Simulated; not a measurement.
Runs of the program on YSi. Symmetry: Cmcm, No. 63, orthorhombic system. The conventional cell has a = 4.287 Å, b = 10.568 Å, c = 3.834 Å, α = 90.00°, β = 90.00°, γ = 90.00°. Around Y (site symmetry m2m) lie 7 Si at 2.96 to 3.13 Å. Si (site symmetry m2m) is surrounded by 2 Si at 2.49 Å. The cell is a database's computed one.

| task | level | cell | k mesh | gap on the mesh (eV) | pressure (GPa) | relaxed volume (Å³/atom) |
| --- | --- | --- | --- | --- | --- | --- |
| relaxation of cell and atoms | revPBE+D4 | relaxed | 7 × 7 × 7 | - | 0.0 | 21.12 |
| relaxation of cell and atoms | BLYP+D3(BJ) | relaxed | 7 × 7 × 7 | none | 0.0 | 20.82 |
| relaxation of cell and atoms | revPBE+D3(BJ) | relaxed | 7 × 7 × 7 | - | 0.0 | 20.71 |
| phonons | LDA | as given | 5 × 5 × 5 | none | - | - |
| relaxation of cell and atoms | BLYP+D4 | relaxed | 7 × 7 × 7 | - | 0.0 | (a) |

Alike in all rows: potentials or basis built-in PAW; no spin polarisation; cutoff (eV) 420; smearing fermi-dirac 0.05 eV.

Task: Estimate the missing entries.

Result: (a) 21.42.

Caveats: the PAW data sets come from PBE, with cores solved anew for the run's functional, which leaves a small shift of forces and pressure; the plane-wave basis is chosen anew once the cell has moved, so the energies of steps on either side of that aren't comparable (some runs); pairwise dispersion overbinds metals, which lowers pressure and volume (some runs).

A k mesh can miss the band edges, and the runs leave out spin-orbit coupling on Y.

A gap of «none» marks a metal or a gap under the smearing width.

Runs at the PBE level aren't shown here.

Wall time of the runs: revPBE+D4 cell relaxation (4 atoms), 11 s; LDA phonon run, 12 s; BLYP+D4 cell relaxation (4 atoms), 12 s; revPBE+D3(BJ) cell relaxation (4 atoms), 13 s; BLYP+D3(BJ) cell relaxation (4 atoms), 15 s. They ran on 2 threads of Intel Xeon Platinum 8488C (Sapphire Rapids). The times give a sense of scale, and aren't a controlled comparison. The hosts were shared with other jobs. The program was a development build.
